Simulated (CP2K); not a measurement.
**PBE/SZV on LiCl: a test of settings**

Which settings matter? One reference run, then one change at a time; some changes are unwise on purpose.

The COD entry's cell or inner coordinates are ideal or old and differ from later refinements, so a difference from it is no clean test against experiment.

Program: CP2K 2026.2. Level of theory: PBE/SZV, atoms fixed, no spin polarisation. These are calculated values, not measurements.

## Step 1: The starting structure

It takes space group Fm-3m (No. 225, cubic). The conventional cell has a = 5.112 Å, b = 5.112 Å, c = 5.112 Å, α = 90.00°, β = 90.00°, γ = 90.00°. Li (site symmetry m-3m) is surrounded by 6 Cl at 2.56 Å. Around Cl (site symmetry m-3m) lie 6 Li at 2.56 Å.

As a file:

```cif
data_structure
_symmetry_space_group_name_H-M 'Fm-3m'
_symmetry_Int_Tables_number 225
_cell_length_a 5.1121
_cell_length_b 5.1121
_cell_length_c 5.1121
_cell_angle_alpha 90.000
_cell_angle_beta 90.000
_cell_angle_gamma 90.000
_cell_volume 133.59
loop_
_atom_site_label
_atom_site_type_symbol
_atom_site_symmetry_multiplicity
_atom_site_Wyckoff_symbol
_atom_site_fract_x
_atom_site_fract_y
_atom_site_fract_z
_atom_site_occupancy
Li1 Li 4 a 0.00000 0.00000 0.00000 1
Cl1 Cl 4 b 0.00000 0.50000 0.00000 1
```

## Step 2: The reference run

A small atomic basis brings errors of its own in gap and pressure, and the grid adds noise to the pressure.

Input file run.inp:

```
&GLOBAL
 PROJECT run
 RUN_TYPE ENERGY_FORCE
 PRINT_LEVEL LOW
&END GLOBAL
&FORCE_EVAL
 METHOD QS
 STRESS_TENSOR ANALYTICAL
 &DFT
  BASIS_SET_FILE_NAME BASIS_MOLOPT
  POTENTIAL_FILE_NAME GTH_POTENTIALS
  &QS
   EXTRAPOLATION USE_GUESS
  &END QS
  &MGRID
   CUTOFF 500
   REL_CUTOFF 50
  &END MGRID
  &XC
   &XC_FUNCTIONAL PBE
   &END XC_FUNCTIONAL
  &END XC
  &KPOINTS
   SCHEME MONKHORST-PACK 5 5 5
   SYMMETRY F
   FULL_GRID F
  &END KPOINTS
  &SCF
   ADDED_MOS 8
   EPS_SCF 1e-6
   MAX_SCF 80
   &DIAGONALIZATION
   &END DIAGONALIZATION
   &MIXING
    METHOD BROYDEN_MIXING
    ALPHA 0.3
   &END MIXING
   &SMEAR
    METHOD FERMI_DIRAC
    ELECTRONIC_TEMPERATURE [K] 232
   &END SMEAR
   &PRINT
    &ITERATION_INFO
    &END ITERATION_INFO
   &END PRINT
  &END SCF
  &PRINT
   &BAND_STRUCTURE
    FILE_NAME bands.bs
    ADDED_MOS 6
    &KPOINT_SET
     UNITS B_VECTOR
     SPECIAL_POINT 0.00000000 0.00000000 0.00000000
     NPOINTS 0
    &END KPOINT_SET
    &KPOINT_SET
     UNITS B_VECTOR
     SPECIAL_POINT 0.50000000 0.00000000 0.50000000
     NPOINTS 0
    &END KPOINT_SET
    &KPOINT_SET
     UNITS B_VECTOR
     SPECIAL_POINT 0.62500000 0.25000000 0.62500000
     NPOINTS 0
    &END KPOINT_SET
    &KPOINT_SET
     UNITS B_VECTOR
     SPECIAL_POINT 0.37500000 0.37500000 0.75000000
     NPOINTS 0
    &END KPOINT_SET
    &KPOINT_SET
     UNITS B_VECTOR
     SPECIAL_POINT 0.50000000 0.50000000 0.50000000
     NPOINTS 0
    &END KPOINT_SET
    &KPOINT_SET
     UNITS B_VECTOR
     SPECIAL_POINT 0.50000000 0.25000000 0.75000000
     NPOINTS 0
    &END KPOINT_SET
    &KPOINT_SET
     UNITS B_VECTOR
     SPECIAL_POINT -0.07291700 0.00000000 0.07291700
     NPOINTS 0
    &END KPOINT_SET
   &END BAND_STRUCTURE
  &END PRINT
 &END DFT
 &SUBSYS
  &CELL
   A 3.61476552 0.00000000 0.00000000
   B 1.80738276 3.13047877 0.00000000
   C 1.80738276 1.04349292 2.95144369
  &END CELL
  &COORD
   SCALED
   Li -0.00000000 0.00000000 0.00000000
   Cl 0.50000000 0.50000000 0.50000000
  &END COORD
  &KIND Li
   BASIS_SET SZV-MOLOPT-SR-GTH
   POTENTIAL GTH-PBE
  &END KIND
  &KIND Cl
   BASIS_SET SZV-MOLOPT-SR-GTH
   POTENTIAL GTH-PBE
  &END KIND
 &END SUBSYS
 &PRINT
  &STRESS_TENSOR
  &END STRESS_TENSOR
  &FORCES
  &END FORCES
 &END PRINT
&END FORCE_EVAL
```

The run is started by

```console
$ cp2k.psmp -i run.inp
```

Log (excerpt; [...] marks lines left out):

```text
CP2K| version string:                                       CP2K version 2026.2
[...]
                             - Atoms:                                          2
[...]
                             - Spherical basis functions:                      6
[...]
 Number of electrons:                                                         10
[...]
     1 NoMix/Diag. 0.30E+00    0.4     0.81918637       -22.5825283521 -2.26E+01
[...]
     8 Broy./Diag. 0.30E+00    0.6     0.00000036       -22.5150447350 -4.73E-06
  *** SCF run converged in     8 steps ***
[...]
  Overlap energy of the core charge distribution:               0.00000000000000
  Self energy of the core charge distribution:                -40.06090061227819
  Core Hamiltonian energy:                                      8.82094245194448
  Hartree energy:                                              13.66994661091917
  Exchange-correlation energy:                                 -4.94503318563449
  Electronic entropic energy:                                  -0.00000000000000
  Fermi energy:                                                 0.22707733760148
  Total energy:                                               -22.51504473504903
  Total energy (extrapolated to T->0):                        -22.51504473504903
[...]
 ENERGY| Total FORCE_EVAL ( QS ) energy [hartree]            -22.515052365461415
 FORCES| Atomic forces [hartree/bohr]
 FORCES|   Atom     x               y               z               |f|
 FORCES|      1  2.53633817E-16 -8.85828357E-17  4.98119996E-16   5.65951025E-16
 FORCES|      2 -6.63958704E-15  1.13289444E-14 -2.00129565E-15   1.32828567E-14
 FORCES| Sum    -6.38595322E-15  1.12403616E-14 -1.50317565E-15
 FORCES| Total atomic force                                       1.30148248E-14
 STRESS| Analytical stress tensor [bar]
 STRESS|                        x                   y                   z
 STRESS|      x        5.01117980231E+04  -8.06154941273E-02  -5.70037741936E-02
 STRESS|      y       -8.06154941273E-02   5.01118908744E+04  -3.25586385837E-02
 STRESS|      z       -5.70037741936E-02  -3.25586385837E-02   5.01119139002E+04
 STRESS| 1/3 Trace                                             5.01118675992E+04
 STRESS| Determinant                                           1.25840885547E+14
[...]
```

Run time: 6.4 s. Hardware: 2 threads of Arm Neoverse N1, shared host; peak memory 0.23 GiB.

Gap 5.88 eV; pressure 5.0 GPa.

## Step 3: Change: CUTOFF = 1000

Edit run.inp of step 2 so:

```diff
@@ -15,3 +15,3 @@
   &MGRID
-   CUTOFF 500
+   CUTOFF 1000
    REL_CUTOFF 50
```

The run is started by

```console
$ cp2k.psmp -i run.inp
```

Log (excerpt; [...] marks lines left out):

```text
CP2K| version string:                                       CP2K version 2026.2
[...]
                             - Atoms:                                          2
[...]
                             - Spherical basis functions:                      6
[...]
 Number of electrons:                                                         10
[...]
     1 NoMix/Diag. 0.30E+00    0.8     0.81918650       -22.5825284054 -2.26E+01
[...]
     8 Broy./Diag. 0.30E+00    1.2     0.00000036       -22.5150447193 -4.69E-06
  *** SCF run converged in     8 steps ***
[...]
  Overlap energy of the core charge distribution:               0.00000000000000
  Self energy of the core charge distribution:                -40.06090061227819
  Core Hamiltonian energy:                                      8.82094214456635
  Hartree energy:                                              13.66994686358256
  Exchange-correlation energy:                                 -4.94503311520222
  Electronic entropic energy:                                  -0.00000000000000
  Fermi energy:                                                 0.22707722266339
  Total energy:                                               -22.51504471933150
  Total energy (extrapolated to T->0):                        -22.51504471933150
[...]
 ENERGY| Total FORCE_EVAL ( QS ) energy [hartree]            -22.515052357386544
 FORCES| Atomic forces [hartree/bohr]
 FORCES|   Atom     x               y               z               |f|
 FORCES|      1  2.86126264E-16  3.65255828E-16  2.41885948E-16   5.23248383E-16
 FORCES|      2  2.66005412E-15 -2.07886604E-15 -1.68053935E-14   1.71411441E-14
 FORCES| Sum     2.94618038E-15 -1.71361021E-15 -1.65635075E-14
 FORCES| Total atomic force                                       1.69105358E-14
 STRESS| Analytical stress tensor [bar]
 STRESS|                        x                   y                   z
 STRESS|      x        5.01117973798E+04   1.09574605437E-01   7.74809372496E-02
 STRESS|      y        1.09574605437E-01   5.01116706183E+04   4.50861470251E-02
 STRESS|      z        7.74809372496E-02   4.50861470251E-02   5.01116387410E+04
 STRESS| 1/3 Trace                                             5.01117022464E+04
 STRESS| Determinant                                           1.25839639849E+14
[...]
```

Wall time 12 s (2 threads of Arm Neoverse N1, shared host); peak memory 0.35 GiB.

Against the reference run the gap moves by 0.00 eV and the energy by 0.0 meV/atom.

## Step 4: Change: ELECTRONIC_TEMPERATURE = 50

Edit run.inp of step 3 so:

```diff
@@ -15,3 +15,3 @@
   &MGRID
-   CUTOFF 1000
+   CUTOFF 500
    REL_CUTOFF 50
@@ -39,3 +39,3 @@
     METHOD FERMI_DIRAC
-    ELECTRONIC_TEMPERATURE [K] 232
+    ELECTRONIC_TEMPERATURE [K] 50
    &END SMEAR
```

The run is started by

```console
$ cp2k.psmp -i run.inp
```

Log (excerpt; [...] marks lines left out):

```text
CP2K| version string:                                       CP2K version 2026.2
[...]
                             - Atoms:                                          2
[...]
                             - Spherical basis functions:                      6
[...]
 Number of electrons:                                                         10
[...]
     1 NoMix/Diag. 0.30E+00    0.4     0.81918637       -22.5825283521 -2.26E+01
[...]
     8 Broy./Diag. 0.30E+00    0.6     0.00000036       -22.5150447350 -4.73E-06
  *** SCF run converged in     8 steps ***
[...]
  Overlap energy of the core charge distribution:               0.00000000000000
  Self energy of the core charge distribution:                -40.06090061227819
  Core Hamiltonian energy:                                      8.82094245194447
  Hartree energy:                                              13.66994661091917
  Exchange-correlation energy:                                 -4.94503318563449
  Electronic entropic energy:                                  -0.00000000000000
  Fermi energy:                                                 0.22707733760148
  Total energy:                                               -22.51504473504903
  Total energy (extrapolated to T->0):                        -22.51504473504903
[...]
 ENERGY| Total FORCE_EVAL ( QS ) energy [hartree]            -22.515052365461418
 FORCES| Atomic forces [hartree/bohr]
 FORCES|   Atom     x               y               z               |f|
 FORCES|      1  2.52100444E-16 -9.85886766E-17  7.11639420E-16   7.61383625E-16
 FORCES|      2 -7.79858488E-15  9.24346485E-15 -1.65069766E-15   1.22059154E-14
 FORCES| Sum    -7.54648444E-15  9.14487618E-15 -9.39058242E-16
 FORCES| Total atomic force                                       1.18936966E-14
 STRESS| Analytical stress tensor [bar]
 STRESS|                        x                   y                   z
 STRESS|      x        5.01117980231E+04  -8.06154978774E-02  -5.70037733414E-02
 STRESS|      y       -8.06154978774E-02   5.01118908744E+04  -3.25586415005E-02
 STRESS|      z       -5.70037733414E-02  -3.25586415005E-02   5.01119139002E+04
 STRESS| 1/3 Trace                                             5.01118675992E+04
 STRESS| Determinant                                           1.25840885547E+14
[...]
```

It took 6.5 s on 2 threads of Arm Neoverse N1, shared host; peak memory 0.23 GiB.

Against the reference run the gap moves by 0.00 eV and the energy by 0.0 meV/atom.

## Step 5: Change: ALPHA = 0.05

Edit run.inp of step 4 so:

```diff
@@ -35,3 +35,3 @@
     METHOD BROYDEN_MIXING
-    ALPHA 0.3
+    ALPHA 0.05
    &END MIXING
@@ -39,3 +39,3 @@
     METHOD FERMI_DIRAC
-    ELECTRONIC_TEMPERATURE [K] 50
+    ELECTRONIC_TEMPERATURE [K] 232
    &END SMEAR
```

The run is started by

```console
$ cp2k.psmp -i run.inp
```

Log (excerpt; [...] marks lines left out):

```text
CP2K| version string:                                       CP2K version 2026.2
[...]
                             - Atoms:                                          2
[...]
                             - Spherical basis functions:                      6
[...]
 Number of electrons:                                                         10
[...]
     1 NoMix/Diag. 0.50E-01    0.4     0.81918637       -22.5825283521 -2.26E+01
[...]
     8 Broy./Diag. 0.50E-01    0.6     0.00000085       -22.5150278632 -1.75E-07
  *** SCF run converged in     8 steps ***
[...]
  Overlap energy of the core charge distribution:               0.00000000000000
  Self energy of the core charge distribution:                -40.06090061227819
  Core Hamiltonian energy:                                      8.82094578660673
  Hartree energy:                                              13.66995746626883
  Exchange-correlation energy:                                 -4.94503050379888
  Electronic entropic energy:                                  -0.00000000000000
  Fermi energy:                                                 0.22707779557611
  Total energy:                                               -22.51502786320152
  Total energy (extrapolated to T->0):                        -22.51502786320152
[...]
 ENERGY| Total FORCE_EVAL ( QS ) energy [hartree]            -22.515052365456391
 FORCES| Atomic forces [hartree/bohr]
 FORCES|   Atom     x               y               z               |f|
 FORCES|      1 -3.64968475E-16 -3.42691696E-16 -6.32127040E-16   8.06364794E-16
 FORCES|      2 -1.37157579E-14  6.81780357E-15 -2.05252101E-15   1.54537148E-14
 FORCES| Sum    -1.40807264E-14  6.47511187E-15 -2.68464805E-15
 FORCES| Total atomic force                                       1.57289944E-14
 STRESS| Analytical stress tensor [bar]
 STRESS|                        x                   y                   z
 STRESS|      x        5.01111273271E+04  -8.06154539146E-02  -5.70037384885E-02
 STRESS|      y       -8.06154539146E-02   5.01112201783E+04  -3.25586256780E-02
 STRESS|      z       -5.70037384885E-02  -3.25586256780E-02   5.01112432041E+04
 STRESS| 1/3 Trace                                             5.01111969032E+04
 STRESS| Determinant                                           1.25835832861E+14
[...]
```

Wall time 6.5 s (2 threads of Arm Neoverse N1, shared host); peak memory 0.23 GiB.

Against the reference run the gap moves by 0.00 eV and the energy by 0.0 meV/atom.

(Part 1 of 2 ends here.)
